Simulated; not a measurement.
# CuSn: what symmetry allows forces and stress to be

```
Cu Sn
1.0
     4.00790    0.00000    0.00000
    -2.00395    3.47095    0.00000
     0.00000    0.00000    4.94125
Cu Sn
2 2
Direct
  0.00000 0.00000 0.01180
  0.00000 0.00000 0.51180
  0.33333 0.66667 0.23820
  0.66667 0.33333 0.73820
```

The calculation used DFT PBE, scalar-relativistic, plane waves, PAW.

Settings: cutoff 420 eV, Γ-centred mesh 12×12×8 on the computed 4-atom cell, Gaussian smearing of 0.10 eV; no spin polarisation.

This distorted cell has space group P6_3mc, with 12 operations.

Without a calculation: in which directions can each atom feel a force?

A force must be left unchanged by every operation that keeps its atom in place, so it lies in the space that those operations leave fixed. Atoms that the group maps onto each other feel forces of one size.
| atom | site symmetry | operations at the site | equivalent to atom | allowed force (Cartesian) |
| --- | --- | --- | --- | --- |
| Cu1 | 3m. | 6 | 1 | along (0.00, 0.00, 1.00) |
| Cu2 | 3m. | 6 | 1 | along (0.00, 0.00, 1.00) |
| Sn3 | 3m. | 6 | 3 | along (0.00, 0.00, 1.00) |
| Sn4 | 3m. | 6 | 3 | along (0.00, 0.00, 1.00) |

That leaves 2 independent force components of 12, tied by 1 condition that the forces sum to zero, so 1 remains. A relaxation in this cell that keeps the symmetry moves the atoms in these directions alone.

And the stress tensor?

It must be invariant under the point group, which leaves 2 independent components: yz, xz, xy vanish; xx = yy.

Do the computed values obey this?

Yes. Forces (eV/Å):
```
Cu1  0.000  0.000 -0.431
Cu2  0.000  0.000 -0.431
Sn3  0.000  0.000  0.431
Sn4  0.000  0.000  0.431
```

Stress (GPa, compression positive, xx yy zz yz xz xy): 13.51 13.51 10.73 0.00 0.00 0.00. The program imposes the same operations on density, forces and stress, so this confirms the analysis and is no independent test of the calculation.

Run time: the PBE single point behind this (4 atoms in its input) took 25 s on one thread (processor not recorded). The command was `dft run input.yaml --threads 1 --pin off --max-ram 1331MiB --backend cpu --events-out ev --progress --plain --runs-dir out`. The program was a development build.
